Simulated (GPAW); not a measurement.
Hf:

```
CELL_PARAMETERS angstrom
3.19670 0.00000 0.00000
-1.59835 2.76842 0.00000
0.00000 0.00000 5.05780
ATOMIC_POSITIONS crystal
Hf 0.66667 0.33333 0.75000
Hf 0.33333 0.66667 0.25000
```

```yaml
Program: GPAW 26.7.0
Task: relaxation of cell and atoms
Functional: PBEsol
Potentials_or_basis: PAW data sets generated in the run's folder for this functional
Cutoff: 600 eV
Basis: pw
k_mesh: 7 × 7 × 4
Occupations: fermi-dirac, width 0.05 eV
Spin: no spin polarisation
```

At the start: pressure -3.2 GPa; volume 22.38 Å³/atom.

Task: Where does the relaxation end?

Result: Over 5 steps the energy falls by 7.0 meV/atom and the volume is 21.76 Å³/atom (-2.8 %); space group P6_3/mmc (No. 194, to 0.05 Å).

The path:
```tsv
step	energy change (eV)	largest force (eV/Å)	pressure (GPa)	volume (Å³)
1	0.0000	0.0000	-3.15	44.76
2	-0.0071	0.0000	-2.14	44.34
3	-0.0132	0.0000	0.11	43.47
4	-0.0133	0.0000	0.07	43.48
5	-0.0139	0.0000	-0.02	43.51
```

Final structure:
```
Hf
1.0
     3.15625    0.00000    0.00000
    -1.57812    2.73339    0.00000
     0.00000    0.00000    5.04361
Hf
2
Direct
  0.66667 0.33333 0.75000
  0.33333 0.66667 0.25000
```

Caveat: the real-space grid changes only in steps as the cell moves.

The PBEsol cell relaxation behind this (2 atoms in its input) took 61 s of wall time on one thread of Arm Neoverse V2. The host was shared with other jobs.
